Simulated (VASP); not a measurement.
Here is a VASP 6.6.1 calculation.

Contents of INCAR:

```
PREC = Accurate
ENCUT = 520
EDIFF = 1E-6
ISMEAR = -1
SIGMA = 0.05
LREAL = F
LASPH = T
NELM = 150
ALGO = Fast
ISIF = 2
LWAVE = F
LCHARG = T
MAGMOM = 0 0 0 0 0 0
LORBIT = 11
LSORBIT = T
GGA_COMPAT = F
LORBMOM = T
LMAXMIX = 4
GGA = PE
LVHAR = T
NBANDS = 30
```

KPOINTS

```
regular mesh
0
Gamma
  9 9 9
```

POSCAR

```
SiRu
1.0
    2.9161240700      0.0000000000      0.0000000000
    0.0000000000      2.9161240700      0.0000000000
    0.0000000000      0.0000000000      2.9161240700
Ru Si
1 1
Direct
    0.0000000000      0.0000000000      0.0000000000
    0.5000000000      0.5000000000      0.5000000000
```

Potentials or basis: VASP PAW PBE potentials, release 64 (Ru_pv, Si).

Launch:

```sh
$ cat potpaw_PBE.64/Ru_pv/POTCAR potpaw_PBE.64/Si/POTCAR > POTCAR
$ mpirun -np 1 vasp_ncl > vasp.out
```

Task: What does it give for the pressure?

Result: 5.8 GPa.

Task: Estimate the net moment.

Result: 0.00 μB per cell.

Moments on the atoms (μB; x, y, z):
```
Ru  0.00 0.00 0.00
Si  0.00 0.00 0.00
```

Timing: the PBE single point with spin-orbit coupling behind this (2 atoms in its input) needed 44 s of wall time on one MPI rank of Intel Xeon Platinum 8488C (Sapphire Rapids). The host was shared with other jobs.
